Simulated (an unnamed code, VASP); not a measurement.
# Two plane-wave programs on AlGaN2

```
CELL_PARAMETERS angstrom
3.17223 0.00000 0.00000
-1.58612 2.74723 0.00000
0.00000 0.00000 5.14275
ATOMIC_POSITIONS crystal
Al 0.00000 0.00000 0.99928
Ga 0.66667 0.33333 0.49725
N 0.66667 0.33333 0.11169
N 0.00000 0.00000 0.62818
```

Alike in both runs: functional PBE; k mesh 9 × 9 × 6; occupations gaussian, width 0.02 eV; no spin polarisation.

The unnamed code relaxed the structure, and its values are those at the end. VASP's run is a single point on that final structure, the one shown.

```csv
,VASP,unnamed code
version,VASP 6.6.1,unnamed code
potentials or method,"VASP PAW PBE potentials, release 64 (Al, Ga_d, N)","scalar-relativistic, plane waves, PAW"
plane-wave cutoff (eV),520,420
valence electrons in the cell,26,26
```

The unnamed code gave:

```
gap on the k mesh at the Fermi level (eV) : 2.69
least direct gap on the mesh (eV)         : 2.69
pressure (GPa)                            : 0.0
rms of the force components (eV/Å)        : 0.001
```

Q: Which values does VASP return?

A: gap on the k mesh at the Fermi level (eV): 2.69; least direct gap on the mesh (eV): 2.69; pressure (GPa): -0.1; rms of the force components (eV/Å): 0.007.

With one functional, cell and mesh, what is left measures potentials, basis and numerics.

PBE gaps usually lie below the measured ones, often by a third to a half.

Time and hardware:

|  | unnamed code | VASP |
| --- | --- | --- |
| wall time | 37 s | not given |
| run on | 1 thread | 1 core |
| processor | Arm Neoverse N1 | Intel Xeon Platinum 8488C (Sapphire Rapids) |
| launch command | `dft run input.yaml --threads 1 --pin off --max-ram 2048MiB --backend cpu --events-out ev --progress --plain --runs-dir out` | `mpirun -np 1 vasp_std > vasp.out` |

Each time is that of a single run on a host shared with other jobs, which can slow it. The unnamed code's time covers its whole relaxation, of 4 steps. The unnamed code was a development build. These times show the scale of the cost.
